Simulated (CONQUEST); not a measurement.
The system is Au.

```
CELL_PARAMETERS angstrom
2.87792 0.00000 0.00000
0.00000 2.87792 0.00000
0.00000 0.00000 4.07000
ATOMIC_POSITIONS crystal
Au 0.00000 0.00000 0.00000
Au 0.50000 0.50000 0.50000
```

Base run:

| Quantity | Value |
| --- | --- |
| Program | CONQUEST 1.3 |
| Functional | PBE |
| Potentials or basis | PseudoDojo NC PBE, DZP, grid cutoff 120 Ha |
| k mesh | 9 × 9 × 7 |
| Occupations | fermi-dirac, width 0.05 eV |
| Spin | no spin polarisation |

Its results: band gap on the k mesh none (metal or under the smearing width); pressure 11.5 GPa.

Q: The run is repeated on the same cell with these changes: potentials or basis from PseudoDojo NC PBE, DZP, grid cutoff 120 Ha to PseudoDojo NC PBE, SZP, grid cutoff 120 Ha. What comes out?

A: Band gap on the k mesh none (metal or under the smearing width); pressure 14.9 GPa.

Caveats: the basis of atomic orbitals isn't converged, which shifts pressures, moduli and gaps; the run breaks the cell's symmetry a little; the atomic basis is small (some runs).

Time and hardware: of two timed runs behind this (PBE single point), the shorter needed 19 s of wall time and the longer 30 s, on one thread of AMD EPYC 9R45 (Zen 5). Launch command: `Conquest`. The hosts were shared with other jobs, which can slow a run.
